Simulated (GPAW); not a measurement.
Runs of GPAW 26.7.0 on ZnS. Symmetry: F-43m, No. 216, cubic system. Conventional cell: a = 5.404 Å, b = 5.404 Å, c = 5.404 Å, α = 90.00°, β = 90.00°, γ = 90.00°. Zn (site symmetry -43m) is surrounded by 4 S at 2.34 Å. Around S (site symmetry -43m) lie 4 Zn at 2.34 Å. 

```csv
task,level,potentials or basis,cell,k mesh,smearing,eigensolver,optimizer,fmax,max steps,target pressure,gap on the mesh (eV),pressure (GPa),relaxed volume (Å³/atom)
relaxation of cell and atoms,BLYP,"PAW data sets generated in the run's folder for this functional, pw",relaxed to 10 GPa,9 × 9 × 9,fermi-dirac 0.05 eV,davidson,BFGS,0.02 eV/Å,100,10 GPa,2.36,10.0,-
single point,RPBE,"the program's PAW data sets (release 1.2.1) made for this functional, pw",as given,9 × 9 × 9,gaussian 0.05 eV,-,-,-,-,-,2.27,4.5,-
single point,PBEsol,"PAW data sets generated in the run's folder for this functional, pw",as given,9 × 9 × 9,gaussian 0.1 eV,-,-,-,-,-,(b),-2.0,-
relaxation of cell and atoms,revPBE+D3(BJ),"the program's PAW data sets (release 1.2.1) made for this functional, pw",relaxed,9 × 9 × 9,fermi-dirac 0.05 eV,-,LBFGS,0.05 eV/Å,40,-,2.34,0.1,19.20
relaxation of cell and atoms,BLYP+D3(BJ),"PAW data sets generated in the run's folder for this functional, pw",relaxed to 10 GPa,9 × 9 × 9,fermi-dirac 0.05 eV,davidson,BFGS,0.05 eV/Å,40,10 GPa,(a),9.8,-
relaxation of cell and atoms,BLYP+D4,"PAW data sets generated in the run's folder for this functional, pw",relaxed,9 × 9 × 9,fermi-dirac 0.05 eV,davidson,BFGS,0.02 eV/Å,60,-,2.14,0.0,19.54
```

Alike in all rows: no spin polarisation; cutoff (eV) 600.

Q: Fill in the values left out.

A: (a) 2.68; (b) 1.97.

Caveats: the real-space grid changes only in steps as the cell moves (some runs).

Runs at the PBE level aren't shown here.

Wall time of the runs with 2 atoms in the input: RPBE single point, 16 s; PBEsol single point, 20 s; revPBE+D3(BJ) cell relaxation, 45 s; BLYP+D3(BJ) cell relaxation, 53 s; BLYP cell relaxation, 58 s; BLYP+D4 cell relaxation, 80 s. They ran on one thread of Arm Neoverse V2. Each time covers all that its run computed. The hosts were shared with other jobs, which can slow a run.
